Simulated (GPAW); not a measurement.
Runs of GPAW 26.7.0 on ZrS. Symmetry: Fm-3m, No. 225, cubic system. Conventional cell: a = 5.250 Å, b = 5.250 Å, c = 5.250 Å, α = 90.00°, β = 90.00°, γ = 90.00°. Around Zr (site symmetry m-3m) lie 6 S at 2.62 Å. Around S (site symmetry m-3m) lie 6 Zr at 2.62 Å. 

```tsv
task	level	potentials or basis	U	cell	k mesh	cutoff (eV)	maxiter	convergence	optimizer	fmax	max steps	gap on the mesh (eV)	pressure (GPa)
single point	LDA+U	the program's PAW data sets (release 1.2.1) made for this functional, pw	Zr d U = 4.5 eV	as given	7 × 7 × 7	500	120	default	-	-	-	none	-3.8
relaxation of cell and atoms	LDA	the program's PAW data sets (release 1.2.1) made for this functional, pw	-	relaxed	9 × 9 × 9	600	150	density=1e-05 forces=0.0001	FIRE	0.02 eV/Å	40	none	-0.1
band structure	PBEsol	PAW data sets generated in the run's folder for this functional, pw	-	as given	9 × 9 × 9	600	150	-	-	-	-	-	(a)
band structure	LDA	the program's PAW data sets (release 1.2.1) made for this functional, pw	-	as given	9 × 9 × 9	600	150	-	-	-	-	-	-9.8
phonons	r2SCAN	GPAW PAW data sets (gpaw-data 1.2.1), pw	-	relaxed	9 × 9 × 9	510	150	density=1e-06 eigenstates=1e-09	-	-	-	none	0.0
```

Alike in all rows: no spin polarisation; smearing fermi-dirac 0.05 eV.

Problem. Estimate the missing entries.

Solution. (a) -7.0.

Caveats: the cutoff is short for stress and forces, so pressures can be off by a GPa or more (some runs); U without spin polarisation on a metal has little footing (some runs); the real-space grid changes only in steps as the cell moves (some runs); the PAW data sets were made with another functional, which shifts forces and pressure a little (some runs).

A k mesh can miss the band edges, and the runs leave out spin-orbit coupling on Zr.

A gap of «none» marks a metal or a gap under the smearing width.

Not every run made on this cell is shown here.

Wall time of the runs: LDA+U single point (2 atoms), 7.8 s; LDA band structure (2 atoms), 32 s; PBEsol band structure (2 atoms), 41 s; LDA cell relaxation (2 atoms), 1.9 min; r2SCAN phonon run, 9.6 min. They ran on one thread of Arm Neoverse V1 or Arm Neoverse V2. Each time covers all that its run computed. The hosts were shared with other jobs, which can slow a run.
